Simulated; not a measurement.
A surface is cut from this relaxed crystal of SrTiO₃:

```yaml
crystal:
  lattice:
    - [3.89112, 0.00000, 0.00000]
    - [0.00000, 3.89112, 0.00000]
    - [0.00000, 0.00000, 3.89112]
  atoms:
    - { symbol: Sr, position: [0.00000, 0.00000, 0.00000] }
    - { symbol: Ti, position: [0.50000, 0.50000, 0.50000] }
    - { symbol: O, position: [0.00000, 0.50000, 0.50000] }
    - { symbol: O, position: [0.50000, 0.00000, 0.50000] }
    - { symbol: O, position: [0.50000, 0.50000, 0.00000] }
```

Miller indices refer to the conventional cell of Pm-3m (No. 221), a = 3.891 Å, b = 3.891 Å, c = 3.891 Å, α = 90.00°, β = 90.00°, γ = 90.00°. The bulk's gap is 1.85 eV.

Method: DFT PBEsol, scalar-relativistic, plane waves, PAW. Cutoff 420 eV, Gaussian smearing of 0.05 eV, no spin polarisation. A dipole correction acts along the normal.

This cut of an insulator is polar or leaves open shells, so the slab is metallic here; real surfaces compensate by reconstruction or adsorbates. The slab's middle planes relax by over 3 % too, so it holds no bulk-like region.

A relaxed slab with low-index faces, about a nanometre thick, has these properties:

- Surface energy (mean of both faces): 2.21 J/m²
- Gap of the slab on the mesh: none (metal or semimetal)
- Work function: 2.37 eV (top), 6.24 eV (bottom)
- Dipole of the slab along +c, per cell: 0.46 e·Å

Task: Which low-index plane was cut, and which atoms end it?

Result: The (110) plane, with SrTiO in the top plane and O in the bottom one as cut, before relaxation. The planes from bottom to top: O2, SrTiO, O2, SrTiO, O2, SrTiO, O2, SrTiO.

Spin polarisation was left out, and a magnetic state may lie lower. In some of the runs charge leaks into the vacuum, so their work functions can be off.

Wall-clock times, where recorded: PBEsol cell relaxation (5 atoms), 21 s on one thread; PBEsol single point (2 runs, 5 to 20 atoms), 7.9 to 89 s each on 1 to 2 threads; PBEsol relaxation (20 atoms), 15 min on 2 threads. They ran on AMD EPYC 7R43 (Zen 3) or Arm Neoverse V2. Launch command of the longest: `dft run input.yaml --threads 2 --pin off --max-ram 5120MiB --backend cpu --events-out ev --progress --plain --runs-dir out`. Each time covers all that its run computed. The hosts were shared with other jobs. The program was a development build.
